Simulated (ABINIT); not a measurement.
# NiPt (P4/mmm) in ABINIT: band structure with PBEsol

Aim: the band structure of NiPt with PBEsol.

Program: ABINIT 10.8.3 (patched build). These are calculated values, not measurements. Logs are shortened: lines on timing, memory, paths and dates and some standing lists are left out, and cuts for length are marked. The log counts tension as positive stress, the text compression.

## Step 1: The crystal as given

Symmetry: P4/mmm, No. 123, tetragonal system. The conventional cell has a = 2.710 Å, b = 2.710 Å, c = 3.578 Å, α = 90.00°, β = 90.00°, γ = 90.00°. Pt (site symmetry 4/mmm) is surrounded by 8 Ni at 2.62 Å and 4 Pt at 2.71 Å. Ni (site symmetry 4/mmm) has 8 Pt at 2.62 Å and 4 Ni at 2.71 Å as nearest neighbours.

The cell comes from a database or a generator and needn't be the stable form of this composition.

## Step 2: Band structure, PBEsol, collinear spin, ferromagnetic start

Input file run.abi:

```
# Datasets: ground state, then fixed potential
ndtset 2

# Pseudopotentials
pp_dirpath "./"
pseudos "Pt.GGA_PBE-JTH.xml, Ni.GGA_PBE-JTH.xml"

# Structure
acell 3*1.0 Angstrom
rprim
     2.7099397941     0.0000000000     0.0000000000
     0.0000000000     2.7099397941     0.0000000000
     0.0000000000     0.0000000000     3.5783200000
ntypat 2
znucl 78 28
natom 2
typat 1 2
xred
     0.0000000000     0.0000000000     0.0000000000
     0.5000000000     0.5000000000     0.5000000000

# Plane-wave basis
ecut 41.0
pawecutdg 63.0
pawxcdev 0

# Exchange and correlation
ixc -116133

# Bands and occupations
occopt 3
tsmear 0.05 eV

# Spin
nsppol 2
spinat
     0.0000000000     0.0000000000     0.0000000000
     0.0000000000     0.0000000000     1.0000000000

# SCF cycle
nstep 100

# Output
iomode 3
prtwf 0
prteig 0
prtebands 0
enunit 1
prtden1 1
prtvha1 1
prtvclmb1 1
prtpot1 1

# Dataset 1
kptopt1 1
ngkpt1 7 7 6
nshiftk1 1
shiftk1 0.0 0.0 0.0
nband1 19
tolvrs1 1.0e-9

# Dataset 2: bands along G-X-M-G-Z-R-A-Z
iscf2 -2
getden2 1
nband2 25
nbdbuf2 4
tolwfr2 1.0e-11
kptopt2 -7
ndivsm2 5
prteig2 1
prtvol2 -3
kptbounds2
     0.0000000000     0.0000000000     0.0000000000
     0.0000000000     0.5000000000     0.0000000000
     0.5000000000     0.5000000000     0.0000000000
     0.0000000000     0.0000000000     0.0000000000
     0.0000000000     0.0000000000     0.5000000000
     0.0000000000     0.5000000000     0.5000000000
     0.5000000000     0.5000000000     0.5000000000
     0.0000000000     0.0000000000     0.5000000000
```

Potentials or basis: JTH PAW PBE v2.0.

Started as:

```sh
abinit run.abi > log 2>&1
```

run.abo:

```text
.Version 10.8.3 of ABINIT
 DATASET    1 : space group P4/m m m (#123); Bravais tP (primitive tetrag.)
================================================================================
 Values of the parameters that define the memory need for DATASET  1.
     intxc =       0    ionmov =       0      iscf =      17    lmnmax =      18
     lnmax =       6     mgfft =      40  mpssoang =       3    mqgrid =    3001
     natom =       2  nloc_mem =       2    nspden =       2   nspinor =       1
    nsppol =       2      nsym =      16    n1xccc =       1    ntypat =       2
    occopt =       3   xclevel =       2
       mpw =        2245          nfft =       36000          nkpt =          40
 PAW method is used; the additional fine FFT grid is defined by:
   mgfftf=        50    nfftf =     80000
================================================================================
================================================================================

 DATASET    2 : space group P4/m m m (#123); Bravais tP (primitive tetrag.)
================================================================================
 Values of the parameters that define the memory need for DATASET  2.
     intxc =       0    ionmov =       0      iscf =      -2    lmnmax =      18
     lnmax =       6     mgfft =      40  mpssoang =       3    mqgrid =    3001
     natom =       2  nloc_mem =       2    nspden =       2   nspinor =       1
    nsppol =       2      nsym =      16    n1xccc =       1    ntypat =       2
    occopt =       3   xclevel =       2
       mpw =        2256          nfft =       36000          nkpt =          52
 PAW method is used; the additional fine FFT grid is defined by:
   mgfftf=        50    nfftf =     80000
================================================================================
================================================================================

--------------------------------------------------------------------------------
------------- Echo of variables that govern the present computation ------------
--------------------------------------------------------------------------------
 -outvars: echo values of preprocessed input variables --------
            acell      1.8897261259E+00  1.8897261259E+00  1.8897261259E+00 Bohr
              amu      1.95080000E+02  5.86900000E+01
             ecut      4.10000000E+01 Hartree
           enunit           1
           getden1          0
           getden2          1
             iscf1         17
             iscf2         -2
              ixc     -116133
           jdtset        1    2
           kptopt1          1
           kptopt2         -7
         kptrlatt        7    0    0      0    7    0      0    0    6
          kptrlen1     3.58473082E+01
          kptrlen2     3.00000000E+01
            natom           2
            nband1         19
            nband2         25
           nbdbuf1          0
           nbdbuf2          4
           ndtset           2
           ndivsm1          0
           ndivsm2          5
            ngfft          30      30      40
          ngfftdg          40      40      50
             nkpt1         40
             nkpt2         52
           nspden           2
           nsppol           2
            nstep         100
             nsym          16
           ntypat           2
           occopt           3
        pawecutdg      6.30000000E+01 Hartree
         pawxcdev           0
[... 1335 lines left out ...]
  9.8389E-01  9.8389E-01  1.0198E+00  1.0198E+00  1.1172E+00  1.2231E+00
  1.2501E+00

--- !ResultsGS
iteration_state: {dtset: 2, }
comment   : Summary of ground state results
lattice_vectors:
- [  5.1210440,   0.0000000,   0.0000000, ]
- [  0.0000000,   5.1210440,   0.0000000, ]
- [  0.0000000,   0.0000000,   6.7620448, ]
lattice_lengths: [   5.12104,    5.12104,    6.76204, ]
lattice_angles: [ 90.000,  90.000,  90.000, ] # degrees, (23, 13, 12)
lattice_volume:   1.7733525E+02
convergence: {deltae:  0.000E+00, res2:  0.000E+00, residm:  9.990E-12, diffor:  0.000E+00, }
etotal    :  -1.97843540E+02
entropy   :   0.00000000E+00
fermie    :   3.64178481E-01
cartesian_stress_tensor: null
pressure_GPa: null
xred      :
- [  0.0000E+00,   0.0000E+00,   0.0000E+00, Pt]
- [  5.0000E-01,   5.0000E-01,   5.0000E-01, Ni]
cartesian_forces: null
force_length_stats: {min: null, max: null, mean: null, }
...

 Integrated electronic and magnetization densities in atomic spheres:
 ------------------------------------------------------------------------------------------------------------
 Radius=ratsph(iatom), smearing ratsm=  0.0000. Diff(up-dn)=approximate z local magnetic moment.
    Atom    Radius    up_density   dn_density  Total(up+dn)  Diff(up-dn)
    1 Pt   2.51622     4.509594     4.169067      8.678661     0.340527
    2 Ni   1.81432     8.278438     7.531241     15.809679     0.747196
 ------------------------------------------------------------------------------------------------------------
  Sum:                12.788032    11.700308     24.488340     1.087724
 Total magnetization (from the atomic spheres):                1.087724
 Total magnetization (exact up - dn):                          1.061214

================================================================================

 ----iterations are completed or convergence reached----

 Mean square residual over all n,k,spin=   60.039E-13; max=  99.904E-13
 reduced coordinates (array xred) for    2 atoms
       0.000000000000      0.000000000000      0.000000000000
       0.500000000000      0.500000000000      0.500000000000

 cartesian coordinates (angstrom) at end:
    1      0.00000000000000     0.00000000000000     0.00000000000000
    2      1.35496989705000     1.35496989705000     1.78916000000000
 length scales=  1.889726125908  1.889726125908  1.889726125908 bohr
              =  1.000000000000  1.000000000000  1.000000000000 angstroms
 Eigenvalues (   eV  ) for nkpt=  52  k points, SPIN UP:
 kpt#   1, nband= 25, wtk=  1.00000, kpt=  0.0000  0.0000  0.0000 (reduced coord)
 -93.35188  -53.91939  -53.84383  -53.84383    0.07336    3.70402    3.78421    6.75351
   6.75351    7.63295    8.17807    8.77795    9.62666    9.77160    9.77160   12.85520
  20.62194   21.61768   21.61768   28.55510   28.87952   29.53331   32.62034   32.62034
  34.31488
 kpt#   2, nband= 25, wtk=  1.00000, kpt=  0.0000  0.0714  0.0000 (reduced coord)
 -93.35171  -53.91924  -53.84604  -53.84366    0.20781    3.77577    3.87654    6.69125
   6.79211    7.66128    8.14342    8.76953    9.40569    9.50914    9.73611   13.36310
  20.24053   21.19204   21.86703   28.66625   28.80325   30.32422   32.23304   32.86443
  33.96384
 kpt#   3, nband= 25, wtk=  1.00000, kpt=  0.0000  0.1429  0.0000 (reduced coord)
 -93.35123  -53.91881  -53.85226  -53.84322    0.59674    3.93234    4.19425    6.50521
   6.90599    7.72857    8.04218    8.71538    8.76093    9.20381    9.63084   14.48805
  18.75526   20.93090   22.57199   28.07325   28.87040   31.60950   32.55374   33.19597
  33.57037
 kpt#   4, nband= 25, wtk=  1.00000, kpt=  0.0000  0.2143  0.0000 (reduced coord)
 -93.35053  -53.91820  -53.86122  -53.84255    1.19756    4.16214    4.68749    6.20600
[... 228 lines left out ...]
 kpt#  50, nband= 25, wtk=  1.00000, kpt=  0.1111  0.1111  0.5000 (reduced coord)
 -93.35099  -53.92028  -53.84875  -53.84873    2.74128    4.29784    4.49285    6.58107
   7.04398    7.23382    8.04159    8.04805    8.08083    8.35584    9.46448    9.49042
  23.85285   23.99900   24.35531   25.68766   28.81929   30.40695   32.18042   34.11643
  34.71669
 kpt#  51, nband= 25, wtk=  1.00000, kpt=  0.0556  0.0556  0.5000 (reduced coord)
 -93.35156  -53.92108  -53.84526  -53.84525    2.25676    4.21987    4.27593    6.87189
   7.36276    7.47806    7.84290    8.06281    8.14003    8.37120    8.84367    9.18227
  25.07502   25.58456   25.76683   26.40504   28.12034   28.64896   31.60685   33.15332
  33.87332
 kpt#  52, nband= 25, wtk=  1.00000, kpt=  0.0000  0.0000  0.5000 (reduced coord)
 -93.35176  -53.92137  -53.84406  -53.84406    2.09064    4.12701    4.26523    7.00766
   7.55539    7.73800    7.73800    8.05794    8.05794    8.19030    8.63669    9.11986
  25.92395   26.59811   26.64848   26.64848   27.61961   27.61961   30.35628   33.15331
  34.00828
 Eigenvalues (   eV  ) for nkpt=  52  k points, SPIN DOWN:
 kpt#   1, nband= 25, wtk=  1.00000, kpt=  0.0000  0.0000  0.0000 (reduced coord)
 -92.43783  -53.01255  -52.95906  -52.95906    0.10868    3.91314    3.96883    7.24815
   7.24815    8.22980    8.70759    9.30780   10.12215   10.46454   10.46454   12.89048
  20.81918   21.67733   21.67733   28.53377   29.02578   29.65531   32.63064   32.63064
  34.36141
 kpt#   2, nband= 25, wtk=  1.00000, kpt=  0.0000  0.0714  0.0000 (reduced coord)
 -92.43765  -53.01240  -52.96138  -52.95889    0.24316    3.98122    4.06622    7.16289
   7.28797    8.25796    8.65527    9.29876   10.01634   10.05519   10.42727   13.46247
  20.38394   21.31611   21.93174   28.65168   28.93348   30.44319   32.24887   32.87579
  34.02558
 kpt#   3, nband= 25, wtk=  1.00000, kpt=  0.0000  0.1429  0.0000 (reduced coord)
 -92.43715  -53.01195  -52.96789  -52.95842    0.63261    4.13222    4.39317    6.91221
   7.40532    8.32213    8.49963    9.29014    9.36352    9.75031   10.31690   14.64709
  18.86525   21.10387   22.64947   28.17956   28.88250   31.64306   32.66128   33.27386
  33.58438
 kpt#   4, nband= 25, wtk=  1.00000, kpt=  0.0000  0.2143  0.0000 (reduced coord)
 -92.43643  -53.01131  -52.97727  -52.95772    1.23583    4.36033    4.89216    6.52927
[... 229 lines left out ...]
 -92.43691  -53.01353  -52.96421  -52.96420    2.80500    4.37351    4.69066    6.96607
   7.45241    7.62547    8.33889    8.50781    8.95492    8.99712   10.02685   10.04318
  24.01344   24.11242   24.47651   25.82732   28.89780   30.50152   32.21213   34.12273
  34.86127
 kpt#  51, nband= 25, wtk=  1.00000, kpt=  0.0556  0.0556  0.5000 (reduced coord)
 -92.43750  -53.01438  -52.96056  -52.96055    2.31395    4.33972    4.41072    7.35454
   7.65842    7.81343    8.20027    8.72661    8.91116    8.94761    9.55162    9.58958
  25.22600   25.70072   25.86590   26.53384   28.22067   28.76447   31.63325   33.30674
  33.85005
 kpt#  52, nband= 25, wtk=  1.00000, kpt=  0.0000  0.0000  0.5000 (reduced coord)
 -92.43771  -53.01468  -52.95929  -52.95929    2.14596    4.31590    4.32545    7.59977
   7.74343    7.98433    7.98433    8.72493    8.94595    8.94595    9.33480    9.44302
  26.06483   26.66692   26.77297   26.77297   27.74902   27.74902   30.40178   33.28203
  34.01563

== END DATASET(S) ==============================================================
================================================================================

 -outvars: echo values of variables after computation  --------
            acell      1.8897261259E+00  1.8897261259E+00  1.8897261259E+00 Bohr
           etotal1    -1.9784354028E+02
            fcart1    -0.0000000000E+00 -0.0000000000E+00 -0.0000000000E+00
                      -0.0000000000E+00 -0.0000000000E+00 -0.0000000000E+00
            rprim      2.7099397941E+00  0.0000000000E+00  0.0000000000E+00
                       0.0000000000E+00  2.7099397941E+00  0.0000000000E+00
                       0.0000000000E+00  0.0000000000E+00  3.5783200000E+00
           strten1     1.7835002316E-04  1.7835002316E-04  8.1838109397E-05
                       0.0000000000E+00  0.0000000000E+00  0.0000000000E+00
           xangst      0.0000000000E+00  0.0000000000E+00  0.0000000000E+00
                       1.3549698970E+00  1.3549698970E+00  1.7891600000E+00
             xred      0.0000000000E+00  0.0000000000E+00  0.0000000000E+00
                       5.0000000000E-01  5.0000000000E-01  5.0000000000E-01
 Calculation completed.
```

Run time: 6.7 min. Hardware: 1 thread of Arm Neoverse V1, shared host; peak memory 0.23 GiB.

Results:

```yaml
Free_energy: -5383.5970 eV
Pressure: -4.3 GPa
Band_gap_on_the_k_mesh: none (metal or under the smearing width)
Net_moment: 1.06 μB per cell
Site_moments: Pt +0.34; Ni +0.75 μB
Valence_electrons_inside_the_program's_atomic_spheres: Pt 8.68; Ni 15.81
```

Stress tensor (GPa, compression positive):
```
-5.25  0.00  0.00
 0.00 -5.25  0.00
 0.00  0.00 -2.41
```

Levels at the corners of the path, in eV from the Fermi level:
Spin up:
```csv
point,band 12,band 13,band 14,band 15,band 16,band 17,band 18,band 19
Γ,-1.13,-0.28,-0.14,-0.14,2.95,10.71,11.71,11.71
X,-1.85,-1.69,-1.55,0.23,2.15,11.03,11.29,13.80
M,-0.14,-0.14,0.62,1.51,1.51,7.75,9.67,11.49
Γ,-1.13,-0.28,-0.14,-0.14,2.95,10.71,11.71,11.71
Z,-1.85,-1.85,-1.72,-1.27,-0.79,16.01,16.69,16.74
R,-0.50,-0.48,-0.43,-0.21,-0.13,4.96,6.88,17.24
A,-1.44,-0.76,0.63,7.07,7.07,7.21,8.48,8.93
Z,-1.85,-1.85,-1.72,-1.27,-0.79,16.01,16.69,16.74
```
Spin down:
```tsv
point	band 11	band 12	band 13	band 14	band 15	band 16	band 17	band 18
Γ	-1.20	-0.60	0.21	0.55	0.55	2.98	10.91	11.77
X	-2.01	-1.29	-1.10	-0.77	0.81	2.36	11.17	11.53
M	0.34	0.63	0.63	0.89	1.52	1.52	8.00	9.87
Γ	-1.20	-0.60	0.21	0.55	0.55	2.98	10.91	11.77
Z	-1.93	-1.18	-0.96	-0.96	-0.58	-0.47	16.15	16.76
R	-0.48	-0.41	-0.11	0.26	0.29	0.46	5.32	7.12
A	-1.23	-0.85	-0.02	0.89	7.32	7.32	7.40	8.75
Z	-1.93	-1.18	-0.96	-0.96	-0.58	-0.47	16.15	16.76
```

Caveat: small starting moments can end in a higher magnetic state in this program; the PAW data sets were made with another functional, which shifts forces and pressure a little; spin-orbit coupling is left out, which moves the levels of the heavy elements.
